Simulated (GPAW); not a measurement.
# LaZn in GPAW: convergence with bands over the usual count

Input of the first run (bands over the usual count 0.72); the others differ in this setting and in those tied to it:

The input run.py:

```python
from ase.dft.bandgap import bandgap
from ase.io import read, write
from ase.units import GPa
from gpaw import GPAW, PW

atoms = read('POSCAR')

calc = GPAW(mode=PW(800),
            xc='PBE',
            kpts={'size': (7, 7, 7), 'gamma': True},
            occupations={'name': 'fermi-dirac', 'width': 0.05},
            nbands=18,
            convergence={'density': 1e-05, 'energy': 1e-05},
            maxiter=100,
            txt='gpaw.txt')
atoms.calc = calc
energy = atoms.get_potential_energy()
forces = atoms.get_forces()
stress = atoms.get_stress()
calc.write('gs.gpw')
write('result.traj', atoms)
print(f'Energy: {energy:.6f} eV')
print('Forces (eV/A):')
print(forces.round(4))
print('Stress (GPa):', (stress / GPa).round(3))
print('Fermi level:', round(calc.get_fermi_level(), 4), 'eV')
print(f'Gap: {bandgap(calc)[0]:.4f} eV, direct: {bandgap(calc, direct=True)[0]:.4f} eV')
```

Contents of POSCAR:

```
LaZn
1.0
    3.7500000000      0.0000000000      0.0000000000
    0.0000000000      3.7500000000      0.0000000000
    0.0000000000      0.0000000000      3.7500000000
La Zn
1 1
Direct
    0.5000000000      0.5000000000      0.5000000000
    0.0000000000      0.0000000000      0.0000000000
```

Potentials or basis: GPAW PAW data sets (gpaw-data 1.2.1), pw.

Launch:

```bash
$ OMP_NUM_THREADS=1 python run.py
```

Hardware: 1 thread of Arm Neoverse V2, on a shared host.

| bands over the usual count | energy less the tightest run, at zero smearing (meV/atom) | SCF cycles | CPU time (s) | peak memory (GiB) |
| --- | --- | --- | --- | --- |
| 0.72 | 0.00 | 17 | 21 | 0.19 |
| 0.8 | 0.00 | 10 | 15 | 0.2 |
| 0.9 | 0.00 | 10 | 17 | 0.2 |
| 1 | 0.00 | 10 | 19 | 0.2 |
| 1.3 | 0.00 | 10 | 24 | 0.21 |
| 1.7 | 0.00 | 11 | 36 | 0.22 |
| 2.5 | 0.00 | 13 | 60 | 0.24 |

Against the tightest run, the energy stays within 1 meV/atom from 0.72 on. The tightest run that finished is the yardstick and may itself not be fully converged.

Caveat, for the tightest run too: one-centre terms of the f shell are cut off. The run has no spin-orbit coupling, so splittings on La are missing.
